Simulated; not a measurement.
The system is Pt.

```xyz
1
Lattice="0.0000 1.9609 1.9609 1.9609 0.0000 1.9609 1.9609 1.9609 0.0000" Properties=species:S:1:pos:R:3 pbc="T T T"
Pt    0.0000    0.0000    0.0000
```

Program: an electronic-structure code. Alike in all runs: cell as given; basis error allowed 0.001 eV/atom.

Order these runs on this cell by their pressure, lowest first.
A. level r2SCAN; potentials or basis all-electron LAPW, scalar-relativistic; spin off; k mesh 12 × 12 × 12; cutoff (eV) 270; smearing fermi-dirac 0.05 eV
B. level RPBE; potentials or basis all-electron LAPW, scalar-relativistic; spin off; k mesh 12 × 12 × 12; cutoff (eV) 271; smearing gaussian 0.02 eV
C. level BLYP; potentials or basis all-electron LAPW, scalar-relativistic; spin off; k mesh 12 × 12 × 12; cutoff (eV) 270; smearing fermi-dirac 0.05 eV
D. level LDA; potentials or basis all-electron LAPW, relativistic spinors; spin SOC, no magnetisation; k mesh 9 × 9 × 9; cutoff (eV) 270; smearing fermi-dirac 0.05 eV
E. level PBE; potentials or basis all-electron LAPW, scalar-relativistic; spin off; k mesh 12 × 12 × 12; cutoff (eV) 270; smearing gaussian 0.018 eV

D (-6.2 GPa), A (4.2 GPa), E (10.2 GPa), B (14.4 GPa), C (25.6 GPa).

Caveats: so large a pressure means that the cell lies far from this level's equilibrium, or that cutoff or potentials fall short (some runs); the k mesh is thin for a metal, which can move the energy by tens of meV per atom (some runs).

Wall time of the runs: PBE single point, 10 s; RPBE single point, 11 s; BLYP band structure, 13 s; r2SCAN band structure, 15 s; LDA band structure with spin-orbit coupling, 66 s. They ran on one thread of Arm Neoverse V1. The times give a sense of scale, and aren't a controlled comparison. The hosts were shared with other jobs. The program was a development build.
